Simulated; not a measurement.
A run of the program is set up as follows.

input

```
crystal:
  lattice:
    - [0.0, 3.095, 3.095]
    - [3.095, 0.0, 3.095]
    - [3.095, 3.095, 0.0]
  atoms:
    - { symbol: Sb, position: [0.0, 0.0, 0.0] }
    - { symbol: "Y", position: [0.5, 0.5, 0.5] }
hamiltonian:
  xc:
    exchange: hjs_pbesol
    correlation: pbesol
    exx: { coeff: 0.25, omega: 0.207 }
  pseudopotentials: { kind: paw }
kpoints:
  mp_grid: { grid: [4, 4, 4] }
scf:
  occupations: { method: fermi_dirac, width: 0.05 }
output:
  forces: true
  stress: true
  eigenvalues: true
relax:
  f_tol: 0.01
  max_steps: 40
  cell: { stress_tol: 0.05 }
```

Estimate the space group after relaxing (to 0.05 Å).

Fm-3m (No. 225).

What does it give for the relaxed volume?

28.82 Å³/atom.

Predict the band gap on the k mesh.

none (metal or under the smearing width).

Predict the relaxed cell.

a = 4.336 Å, b = 4.336 Å, c = 4.336 Å, α = 60.00°, β = 60.00°, γ = 60.00°.

The path:
```csv
step,energy change (eV),largest force (eV/Å),volume (Å³)
1,0.0000,0.0000,59.29
2,-0.0021,0.0000,56.20
3,-0.0100,0.0000,57.71
4,-0.0100,0.0000,57.64
5,-0.0098,0.0000,57.64
```

Caveat: the k mesh is coarse (spacing up to 0.44 Å⁻¹), so the values aren't converged, least of all with exact exchange; the plane-wave basis is chosen anew once the cell has moved, so the energies of steps on either side of that aren't comparable; the PAW data sets come from PBE, with cores solved anew for the run's functional, which leaves a small shift of forces and pressure. The run has no spin-orbit coupling, so splittings on Sb are missing.

A run of the HSEsol cell relaxation behind this (2 atoms in its input) took 68 s (wall time) on 2 threads of Intel Xeon Platinum 8259CL (Skylake/Cascade Lake), with a peak memory of 0.93 GiB. The command was `dft run input.yaml --threads 2 --pin off --max-ram 5632MiB --backend cpu --events-out ev --progress --plain --runs-dir out`. The host was shared, so the time is rough. The program was a development build.
